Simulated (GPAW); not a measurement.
Here is a GPAW 26.7.0 calculation.

File run.py:

```python
from ase import Atoms
from ase.dft.bandgap import bandgap
from ase.io import write
from ase.units import GPa
from gpaw import GPAW, PW

atoms = Atoms(['Au', 'Au', 'Nb', 'Nb', 'Nb', 'Nb', 'Nb', 'Nb'],
              cell=[[5.215, 0.0, 0.0],
                    [0.0, 5.215, 0.0],
                    [0.0, 0.0, 5.215]],
              scaled_positions=[[0.5, 0.5, 0.5],
                                [0.0, 0.0, 0.0],
                                [0.0, 0.5, 0.25],
                                [0.0, 0.5, 0.75],
                                [0.5, 0.25, 0.0],
                                [0.75, 0.0, 0.5],
                                [0.5, 0.75, 0.0],
                                [0.25, 0.0, 0.5]],
              pbc=True)

calc = GPAW(mode=PW(600),
            xc='LDA',
            kpts={'size': (5, 5, 5), 'gamma': True},
            occupations={'name': 'fermi-dirac', 'width': 0.05},
            setups={'Nb': '5'},
            nbands=-37,
            convergence={'density': 1e-05, 'energy': 1e-05},
            maxiter=150,
            txt='gpaw.txt')
atoms.calc = calc
energy = atoms.get_potential_energy()
forces = atoms.get_forces()
stress = atoms.get_stress()
calc.write('gs.gpw')
write('result.traj', atoms)
print(f'Energy: {energy:.6f} eV')
print('Forces (eV/A):')
print(forces.round(4))
print('Stress (GPa):', (stress / GPa).round(3))
print('Fermi level:', round(calc.get_fermi_level(), 4), 'eV')
print(f'Gap: {bandgap(calc)[0]:.4f} eV, direct: {bandgap(calc, direct=True)[0]:.4f} eV')
```

Potentials or basis: the program's PAW data sets (release 1.2.1) made for this functional, other valence, pw.

Run with:

```console
$ OMP_NUM_THREADS=1 python run.py
```

**Question.** What does it give for the pressure?

**Answer.** -6.9 GPa.

**Question.** Estimate the band gap on the k mesh.

**Answer.** None (metal or under the smearing width).

Caveat: with these Cu and Au data sets, volumes or pressures lay over 1.5 % or 2 GPa off other programs in two to four cells of ten. The run has no spin-orbit coupling, so splittings on Au are missing.

Cost: the LDA single point behind this (8 atoms in its input) took 3.1 min of wall time on one thread of Arm Neoverse V1. The host was shared with other jobs, which can slow a run.
